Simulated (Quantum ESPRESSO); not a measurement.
# SiC (Moissanite 3C): zone-centre phonons and dielectric response under several settings

```
Si C
1.0
     0.00000    2.17900    2.17900
     2.17900    0.00000    2.17900
     2.17900    2.17900    0.00000
Si C
1 1
Direct
  0.00000 0.00000 0.00000
  0.75000 0.75000 0.75000
```

All runs used Quantum ESPRESSO 7.5; potentials GBRV 1.5 LDA; k mesh 6 × 6 × 6, shifted; no spin polarisation; cutoff 612 eV; occupations smeared at first, fixed for the response.

```csv
level,geometry,volume (Å³/atom),pressure (GPa),lowest optical mode without the field (cm⁻¹),highest mode with the field (cm⁻¹),ε∞ (mean),ε0 (mean),Born charge of atom 1 (e)
LDA,relaxed at 0 GPa,10.14,0.0,798,974,6.92,10.3,2.73
LDA,relaxed at 5 GPa,9.93,5.0,818,996,6.87,10.2,2.75
LDA,relaxed at 10 GPa,?,10.0,?,?,?,?,?
LDA,relaxed at 20 GPa,9.40,19.9,869,1055,6.76,10.0,2.78
LDA,relaxed at 40 GPa,8.86,39.9,929,1122,6.66,9.7,2.82
```

Problem. What stands in the row left open?

Solution. Volume 9.74 Å³/atom; lowest optical mode without the field 836 cm⁻¹; highest mode with the field 1017 cm⁻¹; ε∞ 6.83; ε0 10.1; Born charge of atom 1 2.76 e.

Caveats: the cell is more than 3 GPa from zero pressure, which shifts response properties (some runs).

For the row left open. Caveat: the cell is more than 3 GPa from zero pressure, which shifts response properties.

Run times: 5 timed runs behind this (LDA phonon) needed 64 to 71 s of wall time each (median 66 s), on one thread of Intel Xeon Platinum 8375C (Ice Lake). The hosts were shared, so the times are rough.
